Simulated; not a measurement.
Runs of the program on Si. Symmetry: P6_3/mmc, No. 194, hexagonal system. Conventional cell: a = 3.831 Å, b = 3.831 Å, c = 6.333 Å, α = 90.00°, β = 90.00°, γ = 120.00°. Si (site symmetry 3m) is surrounded by 4 Si at 2.35 to 2.37 Å. This isn't the form of Si at room conditions, which is diamond.

```tsv
screening (1/Å)	gap on the mesh (eV)	pressure (GPa)	largest force (eV/Å)
0.2	1.02	(a)	0.08
0.1	1.30	0.1	0.08
0.15	(b)	0.2	0.08
0.3	0.83	0.5	0.08
```

Alike in all rows: task single point; level HSE06 form with a typed share of exact exchange; potentials or basis built-in PAW; no spin polarisation; cell as given; k mesh 4 × 4 × 2; cutoff (eV) 420; smearing fermi-dirac 0.05 eV; the mesh is coarse, so values aren't converged.

Fill in the values left out.

(a) 0.3; (b) 1.14.

Caveats: all runs use coarse meshes; the PAW data sets come from PBE, with cores solved anew for the run's functional, which leaves a small shift of forces and pressure; the thresholds are loose for stress.

A k mesh can miss the band edges.

Time and hardware: 4 timed runs behind this (inputs of 4 atoms) needed 8.8 to 9.9 s of wall time each, on 2 threads of Intel Xeon at 2.7 GHz. The hosts were shared with other jobs. The program was a development build.
